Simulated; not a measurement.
Set up this calculation, as the native input.

* Task: single point
* Functional: PBE
* Potentials or basis: built-in PAW
* Cutoff: 420 eV (not typed: the program's choice for these potentials)
* k mesh: 4 × 8 × 5
* Occupations: fermi-dirac, width 0.05 eV
* Spin: no spin polarisation

ZrO2:

```
CELL_PARAMETERS angstrom
7.66609 0.00000 0.00000
0.00000 3.44779 0.00000
0.00000 0.00000 5.42584
ATOMIC_POSITIONS crystal
Zr 0.17592 0.74455 0.85687
Zr 0.67949 0.75546 0.64158
Zr 0.32871 0.25337 0.35042
Zr 0.82811 0.24544 0.14441
O 0.88676 0.74476 0.90159
O 0.64258 0.23788 0.87366
O 0.13764 0.23596 0.63846
O 0.39251 0.74352 0.59691
O 0.61416 0.24188 0.39151
O 0.86239 0.75610 0.36415
O 0.35829 0.75326 0.12556
O 0.11158 0.25525 0.10927
```

The cell comes from a database or a generator and needn't be the stable form of this composition.

The cell isn't the ideal one: atoms moved at random, drawn with an rms of 0.05 Å.

The input as run:

input.yaml

```yaml
crystal:
  lattice:
    - [7.66609213, 0.0, 0.0]
    - [0.0, 3.44778885, 0.0]
    - [0.0, 0.0, 5.42584038]
  atoms:
    - { symbol: Zr, position: [0.175921, 0.744551, 0.856868] }
    - { symbol: Zr, position: [0.679488, 0.755464, 0.641585] }
    - { symbol: Zr, position: [0.328711, 0.253367, 0.350418] }
    - { symbol: Zr, position: [0.828106, 0.24544, 0.144415] }
    - { symbol: O, position: [0.886761, 0.744756, 0.901589] }
    - { symbol: O, position: [0.642578, 0.237876, 0.873661] }
    - { symbol: O, position: [0.13764, 0.235962, 0.638456] }
    - { symbol: O, position: [0.39251, 0.743525, 0.59691] }
    - { symbol: O, position: [0.614165, 0.241884, 0.391513] }
    - { symbol: O, position: [0.862389, 0.756103, 0.364151] }
    - { symbol: O, position: [0.358293, 0.753265, 0.125558] }
    - { symbol: O, position: [0.111583, 0.255252, 0.109266] }
hamiltonian:
  xc: pbe
  pseudopotentials: { kind: paw }
kpoints:
  mp_grid: { grid: [4, 8, 5] }
scf:
  occupations: { method: fermi_dirac, width: 0.05 }
output:
  forces: true
  stress: true
  eigenvalues: true
```

Potentials or basis: built-in PAW.

Launch:

```bash
$ dft run input.yaml --threads 4 --pin off --max-ram 11264MiB --backend cpu --events-out ev --progress --plain --runs-dir out
```

It gave:

```yaml
Pressure: 3.3 GPa
Largest_force: 1.000 eV/Å
Band_gap_on_the_k_mesh: 4.15 eV, indirect (least direct gap 4.25 eV)
```

Caveat: odd divisions of the mesh miss points on the zone boundary, where band edges often lie, so the gap on the mesh can be too wide; the pressure holds a Pulay correction of +0.7 GPa for the finite cutoff.

Wall time 16 s on 4 threads of Arm Neoverse V2, on a shared host, peak memory 0.78 GiB.
